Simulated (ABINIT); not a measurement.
Crystal: CrB2.

```
Cr B
1.0
     2.97000    0.00000    0.00000
    -1.48500    2.57210    0.00000
     0.00000    0.00000    3.07000
Cr B
1 2
Cartesian
  0.0000 0.0000 0.0000
  1.4850 0.8574 1.5350
  0.0000 1.7147 1.5350
```

Program: ABINIT 10.8.3 (patched build). Alike in all runs: task single point; level LDA; potentials or basis JTH PAW LDA v2.0; spin collinear, ferromagnetic start; cell as given; cutoff (eV) 626; smearing fermi-dirac 0.05 eV.

Question: Order these runs on this cell by their pressure, lowest first.
A. k mesh 8 × 8 × 7; mesh quality not flagged
B. k mesh 4 × 4 × 4; mesh quality coarse
C. k mesh 6 × 6 × 5; mesh quality coarse

Answer: B (-20.6 GPa), A (-18.4 GPa), C (-16.3 GPa).

Caveats: some runs use coarse meshes; so large a pressure means that the cell lies far from this level's equilibrium, or that cutoff or potentials fall short; a cell with one magnetic atom can't hold antiferromagnetic order, which such compounds often take (some runs).

Not every run made on this cell is shown here.

Run times: 3 timed runs behind this (LDA single point; inputs of 3 atoms) needed 17 to 50 s of wall time each, on one thread of Arm Neoverse V1. Launch command: `abinit run.abi > log 2>&1`. The hosts were shared, so the times are rough.
